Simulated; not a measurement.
Runs of the program on CaSb2. The structure is monoclinic, space group P2_1/m (No. 11). The conventional cell has a = 4.697 Å, b = 4.271 Å, c = 9.001 Å, α = 90.00°, β = 103.03°, γ = 90.00°. Around Sb (site symmetry m) lie 2 Sb at 2.96 Å and 4 Ca at 3.28 Å. Sb (site symmetry m) is surrounded by 2 Sb at 2.91 Å and 2 Ca at 3.30 to 3.35 Å. Ca (site symmetry m) has 10 Sb at 3.28 to 3.73 Å as nearest neighbours. The cell is a database's computed one.

```tsv
task	level	spin	cell	k mesh	points for each segment of the path	gap on the mesh (eV)	pressure (GPa)	relaxed volume (Å³/atom)	largest force (eV/Å)
relaxation of cell and atoms	PBEsol	off	relaxed	6 × 6 × 3	-	-	0.0	27.14	-
band structure	LDA	SOC, no magnetisation	as given	5 × 5 × 3	14	none	-3.4	-	0.04
relaxation of cell and atoms	LDA	off	relaxed	6 × 6 × 3	-	-	0.0	26.22	-
band structure	LDA	off	as given	6 × 6 × 3	14	none	-3.5	-	(b)
band structure	PBEsol	off	as given	6 × 6 × 3	14	none	-2.0	-	(a)
```

Alike in all rows: potentials or basis built-in PAW; cutoff (eV) 420; smearing fermi-dirac 0.05 eV.

Estimate the missing entries.

(a) 0.27; (b) 0.18.

Caveats: the PAW data sets come from PBE, with cores solved anew for the run's functional, which leaves a small shift of forces and pressure; the plane-wave basis is chosen anew once the cell has moved, so the energies of steps on either side of that aren't comparable (some runs); spin-orbit coupling is left out, which moves the levels of the heavy elements (some runs).

A k mesh can miss the band edges, and rows without SOC leave out spin-orbit coupling on Sb.

A gap of «none» marks a metal or a gap under the smearing width.

Runs at the PBE level aren't shown here.

Wall-clock times with 6 atoms in the input: LDA band structure, 13 s; PBEsol band structure, 13 s; LDA cell relaxation, 33 s; PBEsol cell relaxation, 35 s; LDA band structure with spin-orbit coupling, 3.8 min. They ran on 2 threads of Intel Xeon 6975P-C (Granite Rapids). Launch command: `dft run input.yaml --threads 2 --pin off --max-ram 5632MiB --backend cpu --events-out ev --progress --plain --runs-dir out`. The times give a sense of scale, and aren't a controlled comparison. The hosts were shared with other jobs. The program was a development build.
